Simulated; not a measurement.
# CuF2 (P2_1/c): band structure with PBEsol

Aim: the band structure of CuF2 with PBEsol.

Everything below comes from runs of the program. Logs are shortened: lines on timing, memory, paths and dates and some standing lists are left out, and cuts for length are marked.

### 1 The structure

The structure is monoclinic, space group P2_1/c (No. 14). The conventional cell has a = 3.320 Å, b = 4.540 Å, c = 5.343 Å, α = 90.00°, β = 121.44°, γ = 90.00°. Cu (site symmetry -1) is surrounded by 4 F at 1.91 to 1.93 Å. F (site symmetry 1) is surrounded by 2 Cu at 1.91 to 1.93 Å.

### 2 Band structure, PBEsol

The input, input.yaml:

```yaml
crystal:
  lattice:
    - [3.32, 0.0, 0.0]
    - [0.0, 4.54, 0.0]
    - [-2.7868682953, 0.0, 4.5589330534]
  atoms:
    - { symbol: Cu, position: [0.0, 0.5, 0.5] }
    - { symbol: Cu, position: [0.0, 0.0, 0.0] }
    - { symbol: F, position: [0.256, 0.2, 0.8] }
    - { symbol: F, position: [0.744, 0.7, 0.7] }
    - { symbol: F, position: [0.744, 0.8, 0.2] }
    - { symbol: F, position: [0.256, 0.3, 0.3] }
hamiltonian:
  xc: pbesol
  pseudopotentials: { kind: paw }
kpoints:
  mp_grid: { grid: [9, 6, 6] }
  band_path:
    path:
      - [[0.0, 0.0, 0.0], [0.0, 0.0, -0.5], [-0.4642567096, 0.0, -0.1102944865], [-0.5, 0.0, 0.0], [-0.5, -0.5, 0.0], [-0.5357432904, -0.5, 0.1102944865], [-0.5, -0.5, 0.5], [-0.5, 0.0, 0.5], [-0.5357432904, 0.0, 0.1102944865]]
      - [[-0.4642567096, -0.5, -0.1102944865], [0.0, -0.5, -0.5], [0.0, -0.5, 0.0]]
      - [[0.0, 0.0, -0.5], [0.0, -0.5, -0.5]]
    npoints: 14
scf:
  occupations: { method: fermi_dirac, width: 0.05 }
  n_extra_bands: 15
output:
  forces: true
  stress: true
  eigenvalues: true
  fatbands: true
```

Potentials or basis: built-in PAW.

Launch:

```
$ dft run input.yaml --threads 2 --pin off --max-ram 5632MiB --backend cpu --events-out ev --progress --plain --runs-dir out
```

The log of the run:

```text
Warning: RAYON_NUM_THREADS=2 ignored (pool sized by the plan → 2); use --threads N
scf.n_extra_bands = 15 over 33 filled bands (N_el = 66.0): the run solves 48 bands
Engine: dft, x86_64-unknown-linux-gnu
Pseudopotentials: kind: paw
Pseudopotential: Cu, paw, valence charge 19, recommended cutoff 420 eV (normal), Cu.paw
Pseudopotential: F, paw, valence charge 7, recommended cutoff 420 eV (normal), F.paw
Functional definition: PBEsol
  exchange = pbesol_x
  correlation = pbesol_c
Crystal: 6 atoms, lattice volume = 68.716 Å³
Basis set: ecut = 420 eV, 1353 PW (Γ), exchange–correlation on 48×64×72 points (8 copies of the dense FFT grid, shifted against one another)
Bands: 48, of which v1, the nominal top of the filled ones, is band 33 counted from 1 (32 counted from 0)
Symmetry: 4 space group operations
Space group: P21/c (ITA 14), of the structure as read, at distance tolerance 4.1e-5 Å
k-points: 112 of 324
Non-local potential: Cu, projectors of the file, l = 0: 3, l = 1: 2, l = 2: 3, l = 3: 1
Non-local potential: F, projectors of the file, l = 0: 2, l = 1: 2, l = 2: 1
PAW form: soft (Blöchl's): semilocal exchange-correlation on the pseudo side does not see the compensation charge
PAW frozen core: Cu, regenerated for the run's functional, and the local potential with it (the file was generated under x = pbe(κ = 0.804, μ = 0.2195149727645171), c = pbe(β = 0.06672455060314922))
PAW frozen core: F, regenerated for the run's functional, and the local potential with it (the file was generated under x = pbe(κ = 0.804, μ = 0.2195149727645171), c = pbe(β = 0.06672455060314922))
PAW one-centre angular grid: Cu, 590 points (default); XC on 64 Gauss nodes
PAW one-centre angular grid: F, 110 points (default); XC on 64 Gauss nodes
Initial density: superposition of atomic densities (neutral atoms: chi_scale 0, normalization atom), corrected by the library's trained network
Initial wavefunctions: pseudopotential atomic-orbital guess
Functional: x = pbesol(κ = 0.804, μ = 0.12345679012345678), c = pbesol(β = 0.046)
SCF iter   1: F=—  HF=-16376.826568 eV  |F-HF|=—  |Δ(HF+E_count)|=         —  Δρ=1.71e-2  dr2=1.16e-1  ethr=1.77e-3  ⟨swp⟩=5.1  Hψ=20834  notcnv=0  defer=471
preconditioner: auto → LDOS  [metal: Δε(μ)=0.005 eV  Ē_g=18.997 eV  σ=0.050 eV  W_gap=0.03  n_scr=22 (ndim 8)  ℏωp=31.7 eV  f_vac=0.178  D(μ)=4.64/eV (n_scr^D=48)  β→1.0]
SCF iter   2: F=—  HF=-16376.855269 eV  |F-HF|=—  |Δ(HF+E_count)|=   2.87e-2  Δρ=2.19e-2  dr2=1.59e-1  ethr=1.76e-4  ⟨swp⟩=2.2  Hψ=10654  notcnv=0  defer=1012
SCF iter   3: F=—  HF=-16376.790979 eV  |F-HF|=—  |Δ(HF+E_count)|=   6.43e-2  Δρ=1.64e-3  dr2=1.32e-3  ethr=1.76e-4  ⟨swp⟩=2.1  Hψ=8550  notcnv=0  defer=1012
SCF iter   4: F=—  HF=-16376.791748 eV  |F-HF|=—  |Δ(HF+E_count)|=   7.70e-4  Δρ=3.06e-3  dr2=4.29e-3  ethr=2.00e-6  ⟨swp⟩=2.0  Hψ=8118  notcnv=0  defer=1012
SCF iter   5: F=—  HF=-16376.791027 eV  |F-HF|=—  |Δ(HF+E_count)|=   7.22e-4  Δρ=1.66e-3  dr2=1.19e-3  ethr=2.00e-6  ⟨swp⟩=2.0  Hψ=5387  notcnv=0  defer=1012
SCF iter   6: F=—  HF=-16376.790758 eV  |F-HF|=—  |Δ(HF+E_count)|=   2.69e-4  Δρ=5.82e-4  dr2=8.85e-5  ethr=1.80e-6  ⟨swp⟩=2.0  Hψ=5406  notcnv=0  defer=1012
SCF iter   7: F=—  HF=-16376.790778 eV  |F-HF|=—  |Δ(HF+E_count)|=   2.00e-5  Δρ=5.07e-5  dr2=7.37e-7  ethr=1.34e-7  ⟨swp⟩=2.0  Hψ=6348  notcnv=0  defer=1012
SCF iter   8: F=-16376.790779 eV  HF=-16376.790779 eV  |F-HF|=4.51e-8  |Δ(HF+E_count)|=   1.10e-6  Δρ=1.21e-5  dr2=4.41e-8  ethr=1.52e-10  ⟨swp⟩=9.6  Hψ=30399  notcnv=0
SCF 1 converged in 8 iterations: F = -16376.790779 eV  dr2 = 4.41e-8
NSCF: frozen V_eff on 157 k-points
SCF converged after 8 iterations
Free energy (F): -16376.790779 eV
Harris-Foulkes:  -16376.790779 eV  (|F-HF|=4.51e-8)
Internal energy: -16376.750987 eV  (E = F + TS)
E sigma→0 (E₀):  -16376.770883 eV
Entropy (-TS):   -0.039792 eV (-6.632 meV/atom)
Fermi energy:    6.201459 eV
--- Per-component energies (eV) ---
  E_band       = -1184.380996
  E_kinetic    = 1411.775260
  E_local      = -12638.127437  (includes V_loc(G=0)·N_el)
  E_nonlocal   = 1087.429963
  E_hartree    = 5372.624617
  E_xc         = -485.699987
  E_vxc        = -627.381018  (∫ρ·V_xc dr)
  E_paw        = -4028.500625  (= ΣΔE_a)
  E_vpaw       = -1163.326177  (= ΣTr[D̂ρ^β])
  E_aug_tail   = 0.008597  (compensation charges beyond the density's cutoff)
  E_ewald      = -7096.843550
  E_core_change = 0.582175  (= ΣΔE_core)
  E_smearing   = -0.039792  (= −TS)
  E_closure    = -0.000000  (closes the sum)
  Σ components = -16376.790779   (vs F -16376.790779, Δ=0.00e0)
--- Forces (eV/Å), atoms counted from 1 ---
  atom   1  Cu     0.00000000     0.00000000     0.00000000
  atom   2  Cu     0.00000000     0.00000000    -0.00000000
  atom   3  F     -0.02627337     0.15765660    -0.15873055
  atom   4  F      0.02627337     0.15765660     0.15873055
  atom   5  F      0.02627337    -0.15765660     0.15873055
  atom   6  F     -0.02627337    -0.15765660    -0.15873055
  max |Σ_I F_I| component: 5.55e-17 eV/Å
--- Stress (GPa, compression-positive) ---
       -1.240235      -0.000000      -0.130128
       -0.000000      -0.556752       0.000000
       -0.130112       0.000000      -0.677949
  P = ⅓ Tr σ = -0.8250 GPa (-8.250 kbar)
--- Band table (eV; the first three rows and the last of 112) ---
  k-point 0: bands = ["-105.3264", "-105.3263", "-63.1234", "-63.1231", "-63.0646", "-63.0638", "-62.3908", "-62.3907", "-17.1704", "-16.3563", "-16.3485", "-16.3052", "-1.2635", "-0.1417", "0.5885", "0.8664", "1.1200", "1.1326", "1.2510", "1.8220", "2.7207", "3.1123", "3.1239", "3.3594", "4.3031", "4.4664", "4.5090", "4.6148", "4.7854", "5.0599", "5.3895", "6.0073", "6.1706", "6.9260", "9.3554", "14.7027", "14.8267", "15.7045", "18.7583", "19.6145", "19.9019", "20.0268", "20.6115", "22.4777", "23.5020", "24.7515", "27.9260", "28.0914"]
  k-point 1: bands = ["-105.3264", "-105.3263", "-63.1234", "-63.1231", "-63.0645", "-63.0638", "-62.3908", "-62.3907", "-17.1235", "-16.4409", "-16.3414", "-16.2817", "-1.1217", "-0.1075", "0.6418", "0.8295", "1.0572", "1.1817", "1.2529", "1.7765", "2.5569", "2.8183", "3.0314", "3.3313", "4.4249", "4.5250", "4.6558", "4.6785", "4.8245", "5.1121", "5.3413", "5.9688", "6.1449", "6.8266", "9.7328", "14.2528", "14.8658", "15.9287", "19.0111", "19.1459", "19.9155", "20.4176", "20.8722", "22.8366", "23.3530", "24.8578", "27.2309", "27.3422"]
  k-point 2: bands = ["-105.3264", "-105.3263", "-63.1234", "-63.1232", "-63.0644", "-63.0640", "-62.3908", "-62.3907", "-16.9924", "-16.6065", "-16.3223", "-16.2802", "-0.7405", "-0.0663", "0.6249", "0.7535", "1.0049", "1.1938", "1.3922", "1.7560", "2.0875", "2.3392", "2.9590", "3.2123", "4.6346", "4.6537", "4.7476", "4.8313", "4.9032", "5.1799", "5.4343", "5.8813", "6.0983", "6.5436", "10.6901", "13.1666", "15.2874", "16.0128", "18.8139", "19.1178", "20.2940", "20.9814", "21.5711", "23.0469", "23.0712", "25.1431", "25.4522", "26.3662"]
  k-point 111: bands = ["-105.3262", "-105.3262", "-63.1242", "-63.1242", "-63.0642", "-63.0642", "-62.3914", "-62.3914", "-16.6009", "-16.6009", "-16.3805", "-16.3805", "-0.5418", "-0.5418", "0.3630", "0.3630", "0.7071", "0.7071", "1.6054", "1.6054", "2.4866", "2.4866", "3.0675", "3.0675", "4.6402", "4.6402", "4.7772", "4.7772", "5.0483", "5.0483", "5.2486", "5.2486", "6.2819", "6.2819", "14.2824", "14.2824", "15.9262", "15.9262", "17.7253", "17.7253", "18.8237", "18.8237", "21.7458", "21.7458", "23.9424", "23.9424", "26.2881", "26.2881"]
```

bands.tsv:

```text
[... 180 lines left out ...]
6.635565	-111.527766	-111.527766	-69.324713	-69.324713	-69.265634	-69.265634	-68.592170	-68.592170	-22.900830	-22.900830	-22.611035	-22.611035	-6.926775	-6.926775	-5.177186	-5.177186	-4.944659	-4.944659	-4.267772	-4.267772	-3.884624	-3.884624	-3.605744	-3.605744	-1.723223	-1.723223	-1.619190	-1.619190	-1.048803	-1.048803	-0.650956	-0.650956	0.019744	0.019744	7.017594	7.017594	8.036966	8.036966	13.513324	13.513324	15.855315	15.855315	16.349021	16.349021	16.699425	16.699425	19.007837	19.007837
```

It took 15 s on 2 threads of AMD EPYC 7R13 (Zen 3), shared host; peak memory 0.57 GiB.

What came out:

* Free energy: -16376.7908 eV
* Pressure: -0.8 GPa
* Largest force: 0.225 eV/Å
* Band gap on the k mesh: none (metal or under the smearing width)

Forces on the atoms (eV/Å):
```
Cu   0.000  0.000  0.000
Cu   0.000  0.000  0.000
F   -0.026  0.158 -0.159
F    0.026  0.158  0.159
F    0.026 -0.158  0.159
F   -0.026 -0.158 -0.159
```

Stress tensor (GPa, compression positive):
```
-1.24  0.00 -0.13
 0.00 -0.56  0.00
-0.13  0.00 -0.68
```

Levels at the corners of the path, in eV from the Fermi level:
```csv
point,band 29,band 30,band 31,band 32,band 33,band 34,band 35,band 36,band 37,band 38
Γ,-1.42,-1.14,-0.81,-0.19,-0.03,0.72,3.15,8.50,8.63,9.50
Y,-1.19,-1.19,-0.44,-0.44,0.00,0.00,5.71,5.71,9.56,9.56
H,-1.14,-1.13,-1.02,-0.98,-0.05,0.65,7.93,8.54,8.80,10.16
C,-1.15,-1.13,-1.02,-0.97,-0.04,0.72,7.87,8.74,9.16,9.54
E,-1.28,-1.28,-0.78,-0.78,-0.13,-0.13,8.13,8.13,10.25,10.25
M1,-1.24,-1.24,-0.82,-0.82,-0.09,-0.09,8.15,8.15,10.25,10.25
A,-1.17,-1.17,-0.98,-0.98,0.29,0.29,8.54,8.54,9.12,9.12
X,-1.15,-1.15,-0.76,-0.76,-0.40,-0.40,7.51,7.51,10.71,10.71
H1,-1.14,-1.13,-1.02,-0.98,-0.05,0.65,7.93,8.54,8.80,10.16
M,-1.24,-1.24,-0.82,-0.82,-0.09,-0.09,8.15,8.15,10.25,10.25
D,-1.05,-1.05,-0.65,-0.65,0.02,0.02,7.02,7.02,8.04,8.04
Z,-1.18,-1.18,-0.47,-0.47,0.05,0.05,5.73,5.73,9.53,9.53
Y,-1.19,-1.19,-0.44,-0.44,0.00,0.00,5.71,5.71,9.56,9.56
D,-1.05,-1.05,-0.65,-0.65,0.02,0.02,7.02,7.02,8.04,8.04
```

Caveat: the pressure holds a Pulay correction of +0.8 GPa for the finite cutoff; the run has no spin polarisation; semilocal functionals often make such compounds metallic where correlation or magnetic order opens a gap, which also shifts bond lengths; the PAW data sets come from PBE, with cores solved anew for the run's functional, which leaves a small shift of forces and pressure. With open d or f shells a metallic result of PBEsol can be an artefact of self-interaction; +U or a hybrid may open a gap.

### 3 For comparison

An earlier run on the cell as given: functional PBEsol; potentials or basis built-in PAW; cutoff 420 eV (not typed: the program's choice for these potentials); k mesh 9 × 6 × 6; occupations fermi-dirac, width 0.05 eV; no spin polarisation.

* Pressure: -0.8 GPa
* Largest force: 0.225 eV/Å
* Band gap on the k mesh: none (metal or under the smearing width)
